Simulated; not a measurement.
**TiNi: how the settings move a single-point run**

Aim: see which settings change the result for TiNi, by how much, and at what cost.

Computed with an electronic-structure code (reference: DFT, PBE, PAW with the program's default frozen-core files, scalar-relativistic, unless a step's input says otherwise).

## (1) Starting point

It takes space group P-1 (No. 2, triclinic). Conventional cell: a = 2.800 Å, b = 4.171 Å, c = 4.671 Å, α = 90.11°, β = 95.55°, γ = 90.02°. Ti (site symmetry 1) has 7 Ni at 2.52 to 2.65 Å and 4 Ti at 2.80 to 2.92 Å as nearest neighbours. Around Ni (site symmetry 1) lie 7 Ti at 2.52 to 2.65 Å and 4 Ni at 2.66 to 2.80 Å.

As a file:

```
Ti Ni
1.0
     2.79989    0.00000    0.00000
    -0.00131    4.17109    0.00000
    -0.45186   -0.00906    4.64906
Ti Ni
2 2
Direct
  0.43539 0.25045 0.71168
  0.56461 0.74955 0.28832
  0.97904 0.75054 0.82195
  0.02096 0.24946 0.17805
```

## (2) The reference run

input.yaml reads:

```yaml
crystal:
  lattice:
    - [2.799886, 0.0, 0.0]
    - [-0.001309, 4.1710899291, 0.0]
    - [-0.451859, -0.0090649934, 4.6490631623]
  atoms:
    - { symbol: Ti, position: [0.435392, 0.250447, 0.711678], spin: 1.0 }
    - { symbol: Ti, position: [0.564608, 0.749553, 0.288322], spin: 1.0 }
    - { symbol: Ni, position: [0.979041, 0.75054, 0.821953], spin: 1.5 }
    - { symbol: Ni, position: [0.020959, 0.24946, 0.178047], spin: 1.5 }
magnetization:
  spin_polarized: true
kpoints:
  mp_grid: { grid: [10, 7, 6] }
scf:
  occupations: { method: fermi_dirac, width: 0.05 }
  lower_state_search: "off"
hamiltonian:
  xc: pbe
  pseudopotentials: { kind: paw }
output:
  forces: true
  stress: true
  eigenvalues: true
  populations: true
  write_density: true
  write_potential: true
  elf: true
  volumetric_format: npy
```

Run with:

```sh
$ dft run input.yaml --threads 2 --pin off --max-ram 6144MiB --backend cpu --events-out ev --progress --plain --runs-dir out
```

From the output:

```text
[...]
Basis set: ecut = 420 eV, 1061 PW (Γ), exchange–correlation on 40×60×64 points (8 copies of the dense FFT grid, shifted against one another)
[...]
Magnetic group: BNS 2.4 (UNI 4), of the structure as read, at distance tolerance 3.8e-5 Å
k-points: 212 of 420
[...]
SCF iter   1: F=—  HF=-16681.342462 eV  |F-HF|=—  |Δ(HF+E_count)|=         —  Δρ=1.64e-1 (↑9.93e-2 ↓1.64e-1)  dr2=1.60e1  dr2_m=6.33e0  M=1.013 μB ∫|m|=1.015 μB  β_m=0.30  ethr=3.10e-3  ⟨swp⟩=4.2  Hψ=50048  notcnv=0
preconditioner: auto → Kerker (q_TF=auto, 2.774 Å⁻¹)  [metal: Δε(μ)=0.001 eV  Ē_g=5.695 eV  σ=0.050 eV  W_gap=0.00  n_scr=20 (ndim 8)  ℏωp=26.7 eV  f_vac=0.000  D(μ)=3.15/eV (n_scr^D=34)]
[...]
SCF iter   2: F=—  HF=-16680.557327 eV  |F-HF|=—  |Δ(HF+E_count)|=   7.85e-1  Δρ=1.14e-1 (↑1.14e-1 ↓3.77e-2)  dr2=3.96e0  dr2_m=1.92e0  M=1.387 μB ∫|m|=1.405 μB  β_m=0.30  ethr=3.10e-3  ⟨swp⟩=4.0  Hψ=37866  notcnv=0  defer=530
[...]
SCF iter  21: F=-16680.371289 eV  HF=-16680.371289 eV  |F-HF|=1.49e-8  |Δ(HF+E_count)|=   1.46e-9  Δρ=3.34e-6 (↑3.34e-6 ↓2.89e-6)  dr2=1.61e-8  dr2_m=6.96e-10  M=0.000 μB ∫|m|=0.000 μB  β_m=0.82  ethr=1.67e-10  ⟨swp⟩=11.4  Hψ=102777  notcnv=0
SCF iter  22: F=-16680.371289 eV  HF=-16680.371289 eV  |F-HF|=2.33e-10  |Δ(HF+E_count)|=  5.93e-10  Δρ=4.81e-7 (↑4.36e-7 ↓4.81e-7)  dr2=3.22e-10  dr2_m=2.31e-11  M=-0.000 μB ∫|m|=0.000 μB  ethr=2.68e-11  ⟨swp⟩=5.0  Hψ=81817  notcnv=0
[...]
SCF converged after 22 iterations
Magnetization: -0.0000 μB (30.0000 up, 30.0000 down)
[...]
Free energy (F): -16680.371289 eV
[...]
E sigma→0 (E₀):  -16680.353665 eV
[...]
Fermi energy:    16.014291 eV
[...]
  P = ⅓ Tr σ = 0.2697 GPa (2.697 kbar)
[...]
```

Wall time 50 s (2 threads of AMD EPYC 7B13 (Zen 3), shared host); peak memory 0.85 GiB.

## (3) Changed: lower_state_search light, mixing.algorithm msr1, mixing.beta 0.7, mixing.ndim 8

Changes to input.yaml since step 2:

```diff
@@ -16,3 +16,4 @@
   occupations: { method: fermi_dirac, width: 0.05 }
-  lower_state_search: "off"
+  lower_state_search: light
+  mixing: { algorithm: msr1, beta: 0.7, ndim: 8 }
 hamiltonian:
```

Run with:

```sh
$ dft run input.yaml --threads 2 --pin off --max-ram 6144MiB --backend cpu --events-out ev --progress --plain --runs-dir out
```

The program printed:

```text
Engine: dft
Pseudopotentials: kind: paw
Pseudopotential: Ti, paw, valence charge 12, recommended cutoff 420 eV (normal)
Pseudopotential: Ni, paw, valence charge 18, recommended cutoff 420 eV (normal)
Functional definition: PBE
  parameter kappa = 0.804
  parameter beta = 0.06672455060314922
  exchange = pbe_x(kappa = kappa, mu = beta*pi^2/3)
  correlation = pbe_c(beta = beta)
Crystal: 4 atoms, lattice volume = 54.294 Å³
Basis set: ecut = 420 eV, 1061 PW (Γ), exchange–correlation on 40×60×64 points (8 copies of the dense FFT grid, shifted against one another)
Bands: 39, of which v1, the nominal top of the filled ones, is band 30 counted from 1 (29 counted from 0)
Symmetry: 2 space group operations
Space group: P-1 (ITA 2), of the structure as read, at distance tolerance 3.8e-5 Å
Magnetic group: BNS 2.4 (UNI 4), of the structure as read, at distance tolerance 3.8e-5 Å
k-points: 212 of 420
Non-local potential: Ti, projectors of the file, l = 0: 3, l = 1: 2, l = 2: 3, l = 3: 1
Non-local potential: Ni, projectors of the file, l = 0: 3, l = 1: 2, l = 2: 3, l = 3: 1
PAW form: soft (Blöchl's): semilocal exchange-correlation on the pseudo side does not see the compensation charge
PAW one-centre angular grid: Ti, 590 points (default); XC on 64 Gauss nodes
PAW one-centre angular grid: Ni, 590 points (default); XC on 64 Gauss nodes
Initial density: superposition of atomic densities (chi_scale 0.1, normalization cell)
Starting moments: Σ|m| = 5 μB on 4 of 4 sites
Initial wavefunctions: pseudopotential atomic-orbital guess
Functional: x = pbe(κ = 0.804, μ = 0.2195149727645171), c = pbe(β = 0.06672455060314922)
SCF iter   1: F=—  HF=-16679.380447 eV  |F-HF|=—  |Δ(HF+E_count)|=         —  Δρ=1.58e-1 (↑1.58e-1 ↓7.16e-2)  dr2=4.27e0  dr2_m=6.08e0  M=0.576 μB ∫|m|=0.807 μB  β_m=0.70  ethr=3.10e-3  ⟨swp⟩=4.2  Hψ=50050  notcnv=0
Mixer restart at iter 1: flushing history
preconditioner: auto → Kerker (q_TF=auto, 2.774 Å⁻¹)  [metal: Δε(μ)=0.007 eV  Ē_g=4.929 eV  σ=0.050 eV  W_gap=0.03  n_scr=20 (ndim 8)  ℏωp=26.7 eV  f_vac=0.000  D(μ)=2.58/eV (n_scr^D=24)]
spin=Collinear: Kerker preconditioning applied to the charge; magnetization (m = ρ↑ − ρ↓) channel mixes plain (no charge-response kernel on spin).
SCF iter   2: F=—  HF=-16678.677670 eV  |F-HF|=—  |Δ(HF+E_count)|=   7.03e-1  Δρ=1.06e-1 (↑2.82e-2 ↓1.06e-1)  dr2=4.74e0  dr2_m=1.26e0  M=0.286 μB ∫|m|=0.411 μB  β_m=0.76  ethr=3.10e-3  ⟨swp⟩=3.0  Hψ=38902  notcnv=0  defer=511
SCF iter   3: F=—  HF=-16681.238845 eV  |F-HF|=—  |Δ(HF+E_count)|=    2.56e0  Δρ=6.84e-2 (↑6.84e-2 ↓2.64e-2)  dr2=2.02e0  dr2_m=2.82e-1  M=0.128 μB ∫|m|=0.232 μB  β_m=0.67  ethr=3.10e-3  ⟨swp⟩=3.2  Hψ=42988  notcnv=0  defer=523
SCF iter   4: F=—  HF=-16680.336370 eV  |F-HF|=—  |Δ(HF+E_count)|=   9.02e-1  Δρ=2.57e-2 (↑1.59e-2 ↓2.57e-2)  dr2=7.96e-1  dr2_m=1.42e-2  M=0.017 μB ∫|m|=0.094 μB  β_m=0.81  ethr=3.10e-3  ⟨swp⟩=2.6  Hψ=35885  notcnv=0  defer=512
SCF iter   5: F=—  HF=-16680.373302 eV  |F-HF|=—  |Δ(HF+E_count)|=   3.69e-2  Δρ=6.90e-3 (↑4.08e-3 ↓6.90e-3)  dr2=6.14e-2  dr2_m=2.04e-3  M=-0.004 μB ∫|m|=0.039 μB  β_m=0.76  ethr=1.33e-3  ⟨swp⟩=2.0  Hψ=26344  notcnv=0  defer=520
SCF iter   6: F=—  HF=-16680.367617 eV  |F-HF|=—  |Δ(HF+E_count)|=   5.68e-3  Δρ=3.73e-3 (↑3.73e-3 ↓2.73e-3)  dr2=1.02e-2  dr2_m=1.87e-4  M=-0.006 μB ∫|m|=0.017 μB  β_m=0.88  ethr=1.02e-4  ⟨swp⟩=2.6  Hψ=30734  notcnv=0  defer=518
SCF iter   7: F=—  HF=-16680.370418 eV  |F-HF|=—  |Δ(HF+E_count)|=   2.80e-3  Δρ=8.88e-4 (↑8.88e-4 ↓6.99e-4)  dr2=9.02e-4  dr2_m=2.06e-5  M=0.000 μB ∫|m|=0.006 μB  β_m=0.85  ethr=1.71e-5  ⟨swp⟩=2.0  Hψ=27002  notcnv=0  defer=518
SCF iter   8: F=—  HF=-16680.371152 eV  |F-HF|=—  |Δ(HF+E_count)|=   7.34e-4  Δρ=3.97e-4 (↑3.97e-4 ↓2.66e-4)  dr2=2.49e-4  dr2_m=6.17e-6  M=-0.001 μB ∫|m|=0.002 μB  β_m=0.93  ethr=1.50e-6  ⟨swp⟩=2.2  Hψ=28462  notcnv=0  defer=518
SCF iter   9: F=—  HF=-16680.371285 eV  |F-HF|=—  |Δ(HF+E_count)|=   1.33e-4  Δρ=2.73e-4 (↑2.19e-4 ↓2.73e-4)  dr2=8.32e-5  dr2_m=7.50e-7  M=-0.001 μB ∫|m|=0.001 μB  β_m=0.94  ethr=4.16e-7  ⟨swp⟩=2.0  Hψ=25772  notcnv=0  defer=518
SCF iter  10: F=—  HF=-16680.371282 eV  |F-HF|=—  |Δ(HF+E_count)|=   2.94e-6  Δρ=7.64e-5 (↑4.86e-5 ↓7.64e-5)  dr2=8.19e-6  dr2_m=1.04e-7  M=-0.000 μB ∫|m|=0.001 μB  β_m=0.97  ethr=1.39e-7  ⟨swp⟩=2.0  Hψ=22135  notcnv=0  defer=518
SCF iter  11: F=—  HF=-16680.371288 eV  |F-HF|=—  |Δ(HF+E_count)|=   6.34e-6  Δρ=3.02e-5 (↑2.03e-5 ↓3.02e-5)  dr2=1.60e-6  dr2_m=1.30e-8  M=-0.000 μB ∫|m|=0.000 μB  β_m=0.99  ethr=1.36e-8  ⟨swp⟩=2.0  Hψ=22650  notcnv=0  defer=518
SCF iter  12: F=—  HF=-16680.371289 eV  |F-HF|=—  |Δ(HF+E_count)|=   7.40e-7  Δρ=4.80e-6 (↑4.59e-6 ↓4.80e-6)  dr2=2.69e-8  dr2_m=2.22e-9  M=-0.000 μB ∫|m|=0.000 μB  β_m=0.95  ethr=2.66e-9  ⟨swp⟩=2.0  Hψ=23136  notcnv=0  defer=518
SCF iter  13: F=—  HF=-16680.371289 eV  |F-HF|=—  |Δ(HF+E_count)|=   8.00e-9  Δρ=2.81e-6 (↑2.77e-6 ↓2.81e-6)  dr2=1.01e-8  dr2_m=1.34e-9  M=-0.000 μB ∫|m|=0.000 μB  β_m=0.98  ethr=4.48e-11  ⟨swp⟩=2.4  Hψ=28048  notcnv=0  defer=518
iter 14 did not close the SCF: its close was put off for a magnetic moment that had not settled (scf_convergence_deferred on its scf_iter line)
SCF iter  14: F=-16680.371289 eV  HF=-16680.371289 eV  |F-HF|=4.00e-9  |Δ(HF+E_count)|=   7.17e-9  Δρ=1.62e-6 (↑1.11e-6 ↓1.62e-6)  dr2=4.73e-9  dr2_m=1.80e-10  M=-0.000 μB ∫|m|=0.000 μB  β_m=0.99  ethr=1.68e-11  ⟨swp⟩=10.7  Hψ=95029  notcnv=0
SCF iter  15: F=-16680.371289 eV  HF=-16680.371289 eV  |F-HF|=7.59e-8  |Δ(HF+E_count)|=   5.68e-9  Δρ=6.45e-6 (↑6.45e-6 ↓6.43e-6)  dr2=7.83e-8  dr2_m=3.75e-11  M=-0.000 μB ∫|m|=0.000 μB  ethr=7.88e-12  ⟨swp⟩=5.0  Hψ=85990  notcnv=0
SCF 1 converged in 15 iterations: F = -16680.371289 eV  dr2 = 7.83e-8
WARN: the starting moments were not kept: the SCF closed with an absolute magnetisation of 7.8e-5 μB, where they sum to 5 μB in size (4 sites). That is at most 0.1 of that sum. Measured as dr2_m measures the in/out step, that magnetisation stands 1.4e-9 eV from none, at or under the dr2_threshold of 1.0e-7 eV: it is no larger than a step whose dr2_m would equal this threshold. The system may hold no moment; this SCF shows only that its start led to no more than that. To try another start: raise the starting moments (crystal.atoms[].spin, magnetization.per_species, magnetization.initial_magnetization, or on a non-collinear deck that types none of these the spinor_matrix: blocks that start its atoms; where the total moment is fixed, keep their sum and leave initial_magnetization as it is; typed ones take the place of any that the run laid by itself, positive ones on a crystal's lanthanoids without a Hubbard term where scf.initial_density.shell_occupations: [] is typed) or, if the notice of its spin-set hold's release reads "site moments contracting" or "site moments show no strong build", lengthen the hold (scf.mixing.spin_hold: { on: { confirm: 4 } }). Each may lead to a state that holds a moment. A second SCF, from the converged charge density, with the starting moments and any scf.initial_density.shell_occupations laid on it anew, would have followed, and was not run: the deck does not ask for one (magnetization.retry_lost_moments is false, the default). To let it run, set magnetization.retry_lost_moments: true and run the deck again, where that key's refused combinations let it; where memory then withholds it, that run's warning says so.
SCF converged after 15 iterations
Magnetization: -0.0001 μB (30.0000 up, 30.0000 down)
Absolute magnetization: 0.0001 μB (∫|ρ↑−ρ↓|, with the PAW one-centre terms)
Spin contamination: 0.0000 ħ² per cell (⟨S²⟩ above its minimum at these occupations)
Per-site moments (μB) at R_I (Å): [(-2.6332148693157618e-5, 1.041424488919092), (-2.6332148693177926e-5, 1.0414244889190918), (-3.330100891501633e-6, 1.041424488919092), (-3.330100891594814e-6, 1.0414244889190918)]
Free energy (F): -16680.371289 eV
Harris-Foulkes:  -16680.371289 eV  (|F-HF|=7.59e-8)
Internal energy: -16680.336042 eV  (E = F + TS)
E sigma→0 (E₀):  -16680.353666 eV
Entropy (-TS):   -0.035247 eV (-8.812 meV/atom)
Fermi energy:    16.014276 eV
--- Per-component energies (eV) ---
  E_band       = -914.262095
  E_kinetic    = 1112.027629
  E_local      = -9382.138573  (includes V_loc(G=0)·N_el)
  E_nonlocal   = 1279.853909
  E_hartree    = 3963.560759
  E_xc         = -366.697113
  E_vxc        = -465.458617  (∫ρ·V_xc dr)
  E_paw        = -5350.638263  (= ΣΔE_a)
  E_vpaw       = -1385.642289  (= ΣTr[D̂ρ^β])
  E_aug_tail   = 0.001227  (compensation charges beyond the density's cutoff)
  E_ewald      = -7936.305617
  E_smearing   = -0.035247  (= −TS)
  E_closure    = 0.000000  (closes the sum)
  Σ components = -16680.371289   (vs F -16680.371289, Δ=0.00e0)
--- Forces (eV/Å), atoms counted from 1 ---
  atom   1  Ti    -0.04000916    -0.00900378     0.15613506
  atom   2  Ti     0.04000916     0.00900378    -0.15613506
  atom   3  Ni    -0.04580024    -0.01280555     0.08337156
  atom   4  Ni     0.04580024     0.01280555    -0.08337156
  max |Σ_I F_I| component: 0.00e0 eV/Å
--- Stress (GPa, compression-positive) ---
        0.640717       0.013017      -0.251900
        0.013017       0.436476       0.153106
       -0.251900       0.153106      -0.265152
  P = ⅓ Tr σ = 0.2707 GPa (2.707 kbar)
--- Band table (eV; the first three rows and the last of 424) ---
  k-point 0 ↑: bands = ["-87.4720", "-87.4676", "-47.9262", "-47.8943", "-47.8475", "-47.8325", "-47.8057", "-47.8045", "-40.9795", "-40.9322", "-17.3305", "-17.3028", "-17.1412", "-17.1144", "-16.9587", "-16.9460", "8.3617", "11.8203", "12.3185", "12.3885", "12.4592", "13.7358", "13.8842", "13.9882", "14.2617", "14.4480", "14.5103", "14.6553", "15.4410", "16.1469", "16.1512", "16.3525", "16.9767", "18.3532", "18.3821", "18.5362", "18.7162", "18.7820", "18.8755"]
  k-point 1 ↑: bands = ["-87.4720", "-87.4676", "-47.9262", "-47.8944", "-47.8474", "-47.8327", "-47.8058", "-47.8045", "-40.9778", "-40.9335", "-17.3249", "-17.2946", "-17.1471", "-17.1257", "-16.9582", "-16.9467", "8.5795", "11.7770", "12.2881", "12.4849", "12.4942", "13.7453", "13.7627", "14.0523", "14.2521", "14.3672", "14.3920", "14.5705", "15.3250", "16.1032", "16.1517", "16.3203", "16.7042", "18.2972", "18.3995", "18.5120", "18.5689", "18.7436", "19.1622"]
  k-point 2 ↑: bands = ["-87.4720", "-87.4676", "-47.9260", "-47.8945", "-47.8472", "-47.8331", "-47.8059", "-47.8045", "-40.9740", "-40.9366", "-17.3123", "-17.2738", "-17.1601", "-17.1528", "-16.9565", "-16.9486", "9.1917", "11.2317", "12.4385", "12.5764", "12.7438", "13.5073", "13.7612", "14.0011", "14.1423", "14.2326", "14.3518", "14.4666", "15.1816", "16.0728", "16.1172", "16.2212", "16.4739", "17.6524", "18.2568", "18.3717", "18.5807", "18.7755", "20.2762"]
  k-point 211 ↓: bands = ["-87.4682", "-87.4672", "-47.9136", "-47.9069", "-47.8474", "-47.8473", "-47.8239", "-47.8215", "-40.8969", "-40.8883", "-17.4580", "-17.4477", "-17.2502", "-17.2353", "-17.0969", "-17.0808", "12.0786", "12.3132", "12.6435", "12.6747", "13.2670", "13.3152", "13.6287", "13.7020", "13.8893", "14.1568", "15.1367", "15.3415", "15.4635", "15.6369", "15.7806", "16.2302", "16.8811", "17.3321", "18.4405", "18.8224", "18.9314", "19.6667", "20.6293"]
--- Löwdin populations: 4 sites ---
  site symbol       q [e]    m [muB]
     0     Ti     11.8691    -0.0000
     1     Ti     11.8691    -0.0000
     2     Ni     17.7746    -0.0000
     3     Ni     17.7746    -0.0000
  spilling = 0.011879 (of n_electrons = 60.000000)
```

Wall time 49 s (2 threads of AMD EPYC 7B13 (Zen 3), shared host); peak memory 0.95 GiB.

Changing the search for lower states and mixing leaves the energy as it was (0.0 meV/atom). Cost: 15 SCF cycles against 22.

## (4) All runs together

```csv
run,ending,energy change,pressure (GPa),gap (eV),force (eV/Å),cycles,time
reference,converged,0,0.3,0.00,0.16,22,50 s
"1: lower_state_search light, mixing.algorithm msr1, mixing.beta 0.7, mixing.ndim 8",converged,0.0 meV/atom,0.3,0.00,0.16,15,49 s
```

Residual by cycle in the longest SCF loop of each run; runs are numbered as in the table. The quantity is the density residual dr2, in eV.

```csv
cycle,reference,run 1
1,16,4.27
3,2.71,2.02
5,2.51,0.0614
7,0.0011,9.0e-4
9,0.00398,8.3e-5
11,0.795,1.6e-6
12,1.8e-4,2.7e-8
14,3.1e-5,4.7e-9
16,7.7e-5,-
18,5.2e-5,-
20,6.8e-7,-
22,3.2e-10,-
```

What this shows: Changing the search for lower states and mixing hardly moves the energy: 0.0 meV/atom. Cost: 15 SCF cycles against 22.
